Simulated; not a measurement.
**Pressure against volume: NbIr**

```
Nb Ir
1.0
     2.84800    0.00000    0.00000
     0.00000    2.84800    0.00000
     0.00000    0.00000    3.86300
Nb Ir
1 1
Cartesian
  1.4240 1.4240 1.9315
  0.0000 0.0000 0.0000
```

The cell comes from COD entry 2310164, which wasn't checked; take it as a given geometry.

No spin–orbit coupling, which matters for the heavy atoms here.

Methods: DFT, LDA, all-electron LAPW, scalar-relativistic; DFT, LDA, PAW with the program's default frozen-core files, scalar-relativistic.

For LAPW: a Γ-centred 14×14×11 k mesh, Fermi–Dirac smearing of 0.08 eV, basis error target 0.25 meV/atom, no spin polarisation. PAW takes a cutoff of 420 eV at this cell (files made with PBE, cores remade for this functional). The runs share mesh, smearing and spin set-up. Plane-wave (PAW) pressures include the program's estimate of the Pulay term.

The cell above is scaled evenly, with fractional coordinates and shape held.

Problem. Estimate the equilibrium volume and bulk modulus that all-electron LAPW gives for this fixed shape.

Solution. V0 = 15.30 Å³/atom, B0 = 295 GPa, B0′ = 4.5, from a third-order Birch–Murnaghan fit to these pressures:
```json
{"V/V(cell)": "0.9400", "V (Å³/atom)": "14.727", "P, LAPW (GPa)": "12.17", "P, PAW (GPa)": "12.14", "free energy over the lowest listed, PAW (meV/atom)": "20.6"}
{"V/V(cell)": "0.9600", "V (Å³/atom)": "15.040", "P, LAPW (GPa)": "5.17", "P, PAW (GPa)": "5.15", "free energy over the lowest listed, PAW (meV/atom)": "3.8"}
{"V/V(cell)": "0.9800", "V (Å³/atom)": "15.353", "P, LAPW (GPa)": "-1.09", "P, PAW (GPa)": "-1.11", "free energy over the lowest listed, PAW (meV/atom)": "0.0"}
{"V/V(cell)": "0.9900", "V (Å³/atom)": "15.510", "P, LAPW (GPa)": "-3.97", "P, PAW (GPa)": "-3.99", "free energy over the lowest listed, PAW (meV/atom)": "2.5"}
{"V/V(cell)": "1.0000", "V (Å³/atom)": "15.667", "P, LAPW (GPa)": "-6.69", "P, PAW (GPa)": "-6.71", "free energy over the lowest listed, PAW (meV/atom)": "7.7"}
{"V/V(cell)": "1.0100", "V (Å³/atom)": "15.823", "P, LAPW (GPa)": "-9.26", "P, PAW (GPa)": "-9.28", "free energy over the lowest listed, PAW (meV/atom)": "15.6"}
{"V/V(cell)": "1.0200", "V (Å³/atom)": "15.980", "P, LAPW (GPa)": "-11.70", "P, PAW (GPa)": "-11.72", "free energy over the lowest listed, PAW (meV/atom)": "25.9"}
{"V/V(cell)": "1.0400", "V (Å³/atom)": "16.293", "P, LAPW (GPa)": "-16.18", "P, PAW (GPa)": "-16.19", "free energy over the lowest listed, PAW (meV/atom)": "53.2"}
{"V/V(cell)": "1.0600", "V (Å³/atom)": "16.607", "P, LAPW (GPa)": "-20.18", "P, PAW (GPa)": "-20.19", "free energy over the lowest listed, PAW (meV/atom)": "88.9"}
```

PAW's V0 lies -0.01 % from the all-electron value and its B0 0.0 %. With shape and internal coordinates held, B0 is an upper bound to the relaxed modulus.

Cost: 18 timed runs behind this (inputs of 2 atoms) needed 3.5 to 65 s of wall time each (median 31 s), on one thread of AMD EPYC 9R45 (Zen 5). Launch command: `dft run input.yaml --threads 1 --pin off --max-ram 3072MiB --backend cpu --events-out ev --progress --plain --runs-dir out`. The hosts were shared, and the program was a development build.
